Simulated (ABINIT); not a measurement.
HoBi:

```xyz
2
Lattice="0.0000 3.1140 3.1140 3.1140 0.0000 3.1140 3.1140 3.1140 0.0000" Properties=species:S:1:pos:R:3 pbc="T T T"
Bi    3.1140    3.1140    3.1140
Ho    0.0000    0.0000    0.0000
```

Base run:

| Property | Result |
| --- | --- |
| Program | ABINIT 10.8.3 (patched build) |
| Functional | r2SCAN |
| Potentials or basis | unnamed-code PAW PBE default generated set, frozen core |
| Cutoff | 490 eV |
| k mesh | 7 × 7 × 7 |
| Occupations | fermi-dirac, width 0.05 eV |
| Spin | collinear spin, ferromagnetic start |
| Starting moments | [0.0, 4.0] μB |

Its results: band gap on the k mesh none (metal or under the smearing width); pressure 2.7 GPa; net moment 3.91 μB per cell; site moments Bi -0.02; Ho +3.89 μB.

Question: The run is repeated on the same cell with these changes: potentials or basis from unnamed-code PAW PBE default generated set, frozen core to JTH PAW PBE v2.0; cutoff from 490 eV to 707 eV; fine-grid cutoff from 979.61 eV to 1306.15 eV. What comes out?

Answer: Band gap on the k mesh none (metal or under the smearing width); pressure 3.7 GPa; net moment -0.24 μB per cell; site moments Bi +0.00; Ho -0.25 μB.

Caveats: the magnetic or orbital state may not be the lowest; the PAW data sets were made with another functional, which shifts forces and pressure a little; spin-orbit coupling is left out, which moves the levels of the heavy elements; without U or exact exchange the f levels are misplaced, which can shift volumes; the moment fell far below its start of 4 μB, so a state of higher moment may lie lower in energy (some runs).

Run time: one of the runs behind this, the r2SCAN band structure (2 atoms in its input), needed 14 min of wall time on 4 MPI ranks of Arm Neoverse V1. Launch command: `mpirun --bind-to none -np 4 abinit run.abi > log 2>&1`. The host was shared with other jobs.
